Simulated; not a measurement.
The system is Fe2Ge.

```
Ge Fe
1.0
     4.13287    0.00000    0.00000
    -2.06643    3.57917    0.00000
     0.00000    0.00000    5.00875
Ge Fe
2 4
Cartesian
  0.0000 2.3861 3.7566
  2.0664 1.1931 1.2522
  0.0000 2.3861 1.2522
  2.0664 1.1931 3.7566
  0.0000 0.0000 2.5044
  0.0000 0.0000 0.0000
```

The cell is a database's computed one.

| Quantity | Value |
| --- | --- |
| Program | unnamed code |
| Task | single point |
| Functional | PBEsol |
| Potentials or basis | built-in PAW |
| Cutoff | 420 eV (not typed: the program's choice for these potentials) |
| k mesh | 8 × 8 × 6 |
| Occupations | fermi-dirac, width 0.05 eV |
| Spin | collinear spin, ferromagnetic start |
| Starting moments | [0.0, 0.0, 3.0, 3.0, 3.0, 3.0] μB |

On this cell: pressure -9.1 GPa; largest force under 0.003 eV/Å; net moment 7.61 μB per cell; site moments Ge -0.06; Fe +1.47, +2.40 μB; band gap on the k mesh none (metal or under the smearing width).

The same run follows on a disturbed copy (atoms moved at random, drawn with an rms of 0.05 Å):

```xyz
6
Lattice="4.1329 0.0000 0.0000 -2.0664 3.5792 0.0000 0.0000 0.0000 5.0088" Properties=species:S:1:pos:R:3 pbc="T T T"
Ge   -0.0136    2.3073    3.7631
Ge    2.1137    1.1643    1.2804
Fe   -0.0449    2.3656    1.2438
Fe    2.0629    1.2171    3.7316
Fe   -0.0238   -0.0225    2.5142
Fe    0.0272    0.0129    0.0178
```

Problem. What does the disturbed cell give?

Solution. The energy (extrapolated to zero smearing) moves by +14.3 meV/atom; pressure -8.4 GPa; largest force 0.872 eV/Å; net moment 7.60 μB per cell; site moments Ge -0.05; Fe +1.46, +2.39, +2.40 μB; band gap on the k mesh none (metal or under the smearing width).

Forces on the atoms (eV/Å):
```
Ge   0.197  0.849  0.026
Ge  -0.798 -0.036 -0.258
Fe   0.656  0.088  0.009
Fe  -0.136 -0.619  0.201
Fe   0.124 -0.080  0.045
Fe  -0.043 -0.203 -0.022
```

Stress tensor (GPa, compression positive):
```
-7.26  1.32  0.01
 1.32 -9.50  0.02
 0.01  0.02 -8.46
```

Caveats: the PAW data sets come from PBE, with cores solved anew for the run's functional, which leaves a small shift of forces and pressure.

Run times: of two timed runs behind this (PBEsol single point; inputs of 6 atoms), the shorter took 39 s of wall time and the longer 5 min, on one thread of Intel Xeon at 2.3 GHz. Launch command: `dft run input.yaml --threads 1 --pin off --max-ram 3584MiB --backend cpu --events-out ev --progress --plain --runs-dir out`. The hosts were shared, so the times are rough. The program was a development build.
